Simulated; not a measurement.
# Ba2ZnN2 (I4/mmm) under strain

A 5-atom cell of Ba2ZnN2 started from a crystallographic database, relaxed with r2SCAN in a PAW code. It is tetragonal, I4/mmm (No. 139); a = 4.174 Å, c = 12.906 Å in the conventional setting, 22.49 Å³ an atom. Around Ba lie 5 N at 2.63–2.96 Å; around Zn lie 2 N at 1.82 Å; around N lie 1 Zn at 1.82 Å and 5 Ba at 2.63–2.96 Å.

The axes x, y and z are those of this cell:
```
Ba Zn N
1.0
    -2.08723    2.08723    6.45321
     2.08723   -2.08723    6.45321
     2.08723    2.08723   -6.45321
Ba Zn N
2 1 2
Direct
  0.34440 0.34440 0.00000
  0.65560 0.65560 0.00000
  0.00000 0.00000 0.00000
  0.14088 0.14088 0.00000
  0.85912 0.85912 0.00000
```

Unstrained: With PBE the valence top lies at Γ and the conduction bottom at X, 0.526 eV higher; the smallest vertical gap, at X, is 0.572 eV. r2SCAN gives an indirect gap of 0.725 eV, from Γ to X; the least direct gap is 0.763 eV at X. With HSE06 the valence top lies at Γ and the conduction bottom at X, 1.276 eV higher; the smallest vertical gap, at X, is 1.340 eV. Meshes: PBE 8×8×8, r2SCAN 8×8×8, HSE06 6×6×6. Strains are changes of length per length. After each strain the atoms were relaxed again with r2SCAN in this cell and within any symmetry left, so distortions that break it or need a larger cell weren't tested; points keep the names that they have in the unstrained zone. Calculated for a static, non-magnetic cell.

Changes of the least gap in eV (an overlap counts as a negative gap):
```json
{"strain": "biaxial +0.85 % in x and y, z held", "volume change (%)": "+1.7", "space group": "I4/mmm", "PBE": "+0.021", "r2SCAN": "+0.025", "HSE06": "+0.028", "energy rise, r2SCAN (meV/atom)": "1.2"}
{"strain": "isotropic -2.51 % on every length", "volume change (%)": "-7.3", "space group": "I4/mmm", "PBE": "-0.237", "r2SCAN": "-0.269", "HSE06": "-0.276", "energy rise, r2SCAN (meV/atom)": "25.8"}
{"strain": "epitaxial +3.07 % in the xy plane, free normal strain -1.53 %", "volume change (%)": "+4.6", "space group": "I4/mmm", "PBE": "+0.038", "r2SCAN": "+0.050", "HSE06": "+0.054", "energy rise, r2SCAN (meV/atom)": "11.8"}
```

Biaxial +0.85 % in x and y, z held. HSE06: the gap goes from 1.276 to 1.304 eV (+0.028 eV). Stress change with r2SCAN, compression positive: xx -0.98, yy -0.98, zz -0.66 GPa.

Isotropic -2.51 % on every length. HSE06: the gap goes from 1.276 to 1.000 eV (-0.276 eV); it turns from indirect (Γ → X) to direct (X). Stress change with r2SCAN, compression positive: xx +4.93, yy +4.93, zz +6.20 GPa.

Epitaxial +3.07 % in the xy plane, free normal strain -1.53 %. HSE06: the gap goes from 1.276 to 1.330 eV (+0.054 eV). Stress change with r2SCAN, compression positive: xx -2.59, yy -2.59, zz -0.06 GPa.

Spin-orbit coupling is left out.

Wall time of the runs with 5 atoms in the input: PBE single point (4 runs), 4.1 to 5.3 s each; r2SCAN single point (4 runs), 9 to 12 s each; HSE06 single point (4 runs), 5.1 to 5.8 min each. They ran on 4 threads of Arm Neoverse V1. Launch command: `dft run input.yaml --threads 4 --pin off --max-ram 4608MiB --backend cpu --events-out ev --progress --plain --runs-dir out`. Each time covers all that its run computed. The hosts were shared, and the program was a development build.
